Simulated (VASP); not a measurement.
## TiAu: equation of state with r2SCAN

TiAu:

```
Au Ti
1.0
     3.24402    0.00000    0.00000
     0.00000    3.24402    0.00000
     0.00000    0.00000    3.24402
Au Ti
1 1
Cartesian
  0.0000 0.0000 0.0000
  1.6220 1.6220 1.6220
```

Measurements of this composition are mostly on another form, of space group No. 51.

* Program: VASP 6.6.1
* Task: equation of state
* Functional: r2SCAN
* Potentials or basis: VASP PAW PBE potentials, release 64 (Au, Ti_sv)
* Cutoff: 520 eV
* k mesh: 8 × 8 × 8
* Occupations: fermi-dirac, width 0.05 eV
* Spin: no spin polarisation
* Ladder: gaps
* Further INCAR settings: ALGO = Normal; EDIFF = 1e-06

```yaml
Equilibrium_volume: 17.07 Å³/atom
Bulk_modulus: 156 GPa
Pressure_derivative_of_the_bulk_modulus: "4.7 (rough: it moves with the points fitted)"
```

Energy against volume, from the lowest point:
| volume (Å³/atom) | energy (meV/atom) |
| --- | --- |
| 16.387 | 14.56 |
| 16.728 | 3.55 |
| 17.070 | 0.00 |
| 17.411 | 3.09 |
| 17.752 | 12.13 |

All runs of the series together: 110 s on 1 thread of Intel(R) Xeon(R) 6975P-C (Granite Rapids), on a shared host.

Caveat: the PAW data sets were made with another functional, which shifts forces and pressure a little. Spin-orbit coupling is left out, which matters for the levels of Au.
